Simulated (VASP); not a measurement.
# GeS (Cmcm) in VASP: reference runs, part 2 of 2

VASP 6.6.1. The steps go on from the part before.

## (5) Equation of state, PBE, 19.82 Å³/atom (volume scaled by 0.96)

Contents of INCAR:

```
SYSTEM = GeS
PREC     = Accurate       ! precision mode
ENCUT    = 520            ! plane-wave cutoff, eV
EDIFF    = 1E-7           ! SCF threshold, eV
ISMEAR   = -1             ! smearing method
SIGMA    = 0.05           ! smearing width, eV
LREAL    = .False.        ! projectors in reciprocal space
LASPH    = .True.         ! aspherical terms in the spheres
NELM     = 100            ! most SCF steps
ALGO     = Normal         ! electronic algorithm
ISIF     = 2              ! what is computed and relaxed
LWAVE    = .False.        ! write WAVECAR
LCHARG   = .False.        ! write CHGCAR
GGA      = PE             ! functional
NBANDS   = 28             ! bands
```

Contents of KPOINTS:

```
regular mesh
0
Gamma
  7 7 7
  0 0 0
```

Contents of POSCAR:

```
GeS
1.0
    1.9079790069     -5.4542724771      0.0000000000
    1.9079790069      5.4542724771      0.0000000000
    0.0000000000      0.0000000000      3.8095584916
Ge S
2 2
Direct
    0.1383001500      0.8616998500      0.2500000000
    0.8616998500      0.1383001500      0.7500000000
    0.3509032800      0.6490967200      0.2500000000
    0.6490967200      0.3509032800      0.7500000000
```

Command:

```
> cat potpaw_PBE.64/Ge_d/POTCAR potpaw_PBE.64/S/POTCAR > POTCAR
> mpirun -np 1 vasp_std > vasp.out
```

Results (log left out):

```yaml
Free_energy: -18.0755 eV
Pressure: 4.4 GPa
Largest_force: 0.513 eV/Å
Band_gap_on_the_k_mesh: 0.64 eV, indirect (least direct gap 1.29 eV)
```

Caveat: an odd mesh through Γ misses points on the zone boundary, where band edges often lie.

## (6) Equation of state, PBE, 20.24 Å³/atom (volume scaled by 0.98)

Contents of INCAR:

```
PREC     = Accurate       # precision mode
ENCUT    = 520            # plane-wave cutoff, eV
EDIFF    = 1E-7           # SCF threshold, eV
ISMEAR   = -1             # smearing method
SIGMA    = 0.05           # smearing width, eV
LREAL    = False          # projectors in reciprocal space
LASPH    = True           # aspherical terms in the spheres
NELM     = 80             # most SCF steps
ALGO     = Normal         # electronic algorithm
ISIF     = 2              # what is computed and relaxed
LWAVE    = False          # write WAVECAR
LCHARG   = False          # write CHGCAR
GGA      = PE             # functional
NBANDS   = 28             # bands
```

Contents of KPOINTS:

```
Automatic mesh
0
Gamma
  7 7 7
```

Contents of POSCAR:

```
GeS
1.0
    1.9211378987     -5.4918893381      0.0000000000
    1.9211378987      5.4918893381      0.0000000000
    0.0000000000      0.0000000000      3.8358321391
Ge S
2 2
Direct
    0.1383001500      0.8616998500      0.2500000000
    0.8616998500      0.1383001500      0.7500000000
    0.3509032800      0.6490967200      0.2500000000
    0.6490967200      0.3509032800      0.7500000000
```

Potentials or basis: VASP PAW PBE potentials, release 64 (Ge_d, S).

Command:

```
> cat potpaw_PBE.64/Ge_d/POTCAR potpaw_PBE.64/S/POTCAR > POTCAR
> mpirun -np 1 vasp_std > vasp.out
```

Results (log left out):

| Quantity | Value |
| --- | --- |
| Free energy | -18.1134 eV |
| Pressure | 2.9 GPa |
| Largest force | 0.373 eV/Å |
| Band gap on the k mesh | 0.72 eV, indirect (least direct gap 1.34 eV) |

Caveat: an odd mesh through Γ misses points on the zone boundary, where band edges often lie.

## (7) Equation of state, PBE, 21.06 Å³/atom (volume scaled by 1.02)

Contents of INCAR:

```
ALGO     = Normal         # electronic algorithm
EDIFF    = 1E-7           # SCF threshold, eV
ENCUT    = 520            # plane-wave cutoff, eV
GGA      = PE             # functional
ISIF     = 2              # what is computed and relaxed
ISMEAR   = -1             # smearing method
LASPH    = T              # aspherical terms in the spheres
LCHARG   = F              # write CHGCAR
LREAL    = F              # projectors in reciprocal space
LWAVE    = F              # write WAVECAR
NBANDS   = 28             # bands
NELM     = 100            # most SCF steps
PREC     = Accurate       # precision mode
SIGMA    = 0.05           # smearing width, eV
```

Contents of KPOINTS:

```
k-points
0
Gamma
  7 7 7
```

Contents of POSCAR:

```
GeS
1.0
    1.9469280620     -5.5656147708      0.0000000000
    1.9469280620      5.5656147708      0.0000000000
    0.0000000000      0.0000000000      3.8873259633
Ge S
2 2
Direct
    0.1383001500      0.8616998500      0.2500000000
    0.8616998500      0.1383001500      0.7500000000
    0.3509032800      0.6490967200      0.2500000000
    0.6490967200      0.3509032800      0.7500000000
```

Command:

```
> cat potpaw_PBE.64/Ge_d/POTCAR potpaw_PBE.64/S/POTCAR > POTCAR
> mpirun -np 1 vasp_std > vasp.out
```

The run converged. Its results:

- Free energy: -18.1457 eV
- Pressure: 0.2 GPa
- Largest force: 0.124 eV/Å
- Band gap on the k mesh: 0.86 eV, indirect (least direct gap 1.41 eV)

Caveat: an odd mesh through Γ misses points on the zone boundary, where band edges often lie.

## (8) Equation of state, PBE, 21.47 Å³/atom (volume scaled by 1.04)

Contents of INCAR:

```
SYSTEM = GeS
PREC = Accurate ; ENCUT = 520
EDIFF = 1E-7 ; ISMEAR = -1
SIGMA = 0.05 ; LREAL = .FALSE.
LASPH = .TRUE. ; NELM = 80
ALGO = Normal ; ISIF = 2
LWAVE = .FALSE. ; LCHARG = .FALSE.
GGA = PE ; NBANDS = 28
```

Contents of KPOINTS:

```
Automatic mesh
0
G
  7 7 7
  0 0 0
```

Contents of POSCAR:

```
GeS
1.0
    1.9595708063     -5.6017561392      0.0000000000
    1.9595708063      5.6017561392      0.0000000000
    0.0000000000      0.0000000000      3.9125690470
Ge S
2 2
Direct
    0.1383001500      0.8616998500      0.2500000000
    0.8616998500      0.1383001500      0.7500000000
    0.3509032800      0.6490967200      0.2500000000
    0.6490967200      0.3509032800      0.7500000000
```

Command:

```
> cat potpaw_PBE.64/Ge_d/POTCAR potpaw_PBE.64/S/POTCAR > POTCAR
> mpirun -np 1 vasp_std > vasp.out
```

Results (log left out):

```yaml
Free_energy: -18.1428 eV
Pressure: -0.9 GPa
Largest_force: 0.091 eV/Å
Band_gap_on_the_k_mesh: 0.92 eV, indirect (least direct gap 1.45 eV)
```

Caveat: an odd mesh through Γ misses points on the zone boundary, where band edges often lie.

## (9) Equation of state, PBE, 21.89 Å³/atom (volume scaled by 1.06)

Contents of INCAR:

```
ALGO = Normal
EDIFF = 1E-7
ENCUT = 520
GGA = PE
ISIF = 2
ISMEAR = -1
LASPH = True
LCHARG = False
LREAL = False
LWAVE = False
NBANDS = 28
NELM = 60
PREC = Accurate
SIGMA = 0.05
```

Contents of KPOINTS:

```
k-points
0
Gamma
  7 7 7
```

Contents of POSCAR:

```
GeS
1.0
    1.9720524855     -5.6374370766      0.0000000000
    1.9720524855      5.6374370766      0.0000000000
    0.0000000000      0.0000000000      3.9374905409
Ge S
2 2
Direct
    0.1383001500      0.8616998500      0.2500000000
    0.8616998500      0.1383001500      0.7500000000
    0.3509032800      0.6490967200      0.2500000000
    0.6490967200      0.3509032800      0.7500000000
```

Potentials or basis: VASP PAW PBE potentials, release 64 (Ge_d, S).

Command:

```
> cat potpaw_PBE.64/Ge_d/POTCAR potpaw_PBE.64/S/POTCAR > POTCAR
> mpirun -np 1 vasp_std > vasp.out
```

Results (log left out):

```yaml
Free_energy: -18.1288 eV
Pressure: -1.9 GPa
Largest_force: 0.217 eV/Å
Band_gap_on_the_k_mesh: 0.98 eV, indirect (least direct gap 1.48 eV)
```

Caveat: an odd mesh through Γ misses points on the zone boundary, where band edges often lie.

## (10) Equation of state, PBE

Potentials or basis: VASP PAW PBE potentials, release 64 (Ge_d, S).

No new run: the results of the series are fitted here.

Results:

```yaml
Equilibrium_volume: 21.17 Å³/atom
Bulk_modulus_at_fixed_shape_and_positions: 60 GPa
Pressure_derivative_of_the_bulk_modulus: 4.0
```

Energy against volume, from the lowest point:
| volume (Å³/atom) | energy (meV/atom) |
| --- | --- |
| 19.409 | 31.15 |
| 19.822 | 17.55 |
| 20.235 | 8.08 |
| 20.648 | 2.35 |
| 21.061 | 0.00 |
| 21.474 | 0.72 |
| 21.887 | 4.24 |

Caveat: the cell was scaled at fixed shape and fractional positions, which overstates the stiffness of a crystal with free parameters, most of all of layers and chains.

## (11) Summary

| task | cell | gap on the mesh (eV) | pressure (GPa) | largest force (eV/Å) |
| --- | --- | --- | --- | --- |
| single point | as given | 0.79 | 1.5 | 0.24 |
| single point | atoms moved at random, drawn with an rms of 0.05 Å | 0.95 | 3.0 | 1.09 |
| equation of state | as given | - | - | - |

Alike in all rows: level PBE; potentials or basis VASP PAW PBE potentials, release 64 (Ge_d, S); no spin polarisation; k mesh 7 × 7 × 7; cutoff (eV) 520; smearing fermi-dirac 0.05 eV.

Caveats: an odd mesh through Γ misses points on the zone boundary, where band edges often lie (some runs); the cell was scaled at fixed shape and fractional positions, which overstates the stiffness of a crystal with free parameters, most of all of layers and chains (some runs).

Absolute energies hang on the potentials; compare differences alone.
